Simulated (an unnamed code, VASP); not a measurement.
# Two plane-wave programs on CsH

INCAR

```
SYSTEM = CsH
ALGO     = Fast           ! electronic algorithm
EDIFF    = 1E-6           ! SCF threshold, eV
ENCUT    = 520            ! plane-wave cutoff, eV
GGA      = PE             ! functional
ISIF     = 2              ! what is computed and relaxed
ISMEAR   = 0              ! smearing method
LASPH    = .True.         ! aspherical terms in the spheres
LCHARG   = .False.        ! write CHGCAR
LREAL    = .False.        ! projectors in reciprocal space
LWAVE    = .False.        ! write WAVECAR
NBANDS   = 12             ! bands
NELM     = 100            ! most SCF steps
PREC     = Accurate       ! precision mode
SIGMA    = 0.1            ! smearing width, eV
```

Contents of KPOINTS:

```
k-points
0
Gamma
  6 6 6
  0 0 0
```

POSCAR

```
CsH
1.0
    3.7495697257      0.0000000000      0.0000000000
    0.0000000000      3.7495697257      0.0000000000
    0.0000000000      0.0000000000      3.7495697257
Cs H
1 1
Direct
    0.0000000000      0.0000000000      0.0000000000
    0.5000000000      0.5000000000      0.5000000000
```

Input for the unnamed code:

```yaml
crystal:
  lattice:
    - [3.7495697257, 0.0, 0.0]
    - [0.0, 3.7495697257, 0.0]
    - [0.0, 0.0, 3.7495697257]
  atoms:
    - { symbol: Cs, position: [0.0, 0.0, 0.0] }
    - { symbol: H, position: [0.5, 0.5, 0.5] }
basis:
  ecutwfc: 420
kpoints:
  mp_grid: { grid: [6, 6, 6] }
hamiltonian:
  xc: pbe
scf:
  occupations: { method: gaussian, width: 0.1 }
output:
  forces: true
  stress: true
  eigenvalues: true
```

Alike in both runs: task single point; functional PBE; k mesh 6 × 6 × 6; occupations gaussian, width 0.1 eV; no spin polarisation.

|  | VASP | unnamed code |
| --- | --- | --- |
| version | VASP 6.6.1 | unnamed code |
| potentials or method | VASP PAW PBE potentials, release 64 (Cs_sv, H) | scalar-relativistic, plane waves, PAW |
| plane-wave cutoff (eV) | 520 | 420 |
| valence electrons in the cell | 10 | 10 |

```csv
,VASP,unnamed code,unnamed code less VASP
gap on the k mesh at the Fermi level (eV),2.69,2.74,+0.044
least direct gap on the mesh (eV),2.69,2.74,+0.044
pressure (GPa),1.3,1.2,-0.08
```

Caveats: spin-orbit coupling is left out, which moves the levels of the heavy elements. A k mesh can miss the band edges.

Cost of the runs:

|  | unnamed code | VASP |
| --- | --- | --- |
| wall time | 2.2 s | not given |
| run on | 1 thread | 1 core |
| processor | not recorded | AMD EPYC 9R45 (Zen 5) |
| launch command | `dft run input.yaml --threads 1 --pin off --max-ram 1331MiB --backend cpu --events-out ev --progress --plain --runs-dir out` | `mpirun -np 1 vasp_std > vasp.out` |

Each run was timed once on a host shared with other jobs, which can slow it. A time includes anything else that the run computed. The unnamed code was a development build.
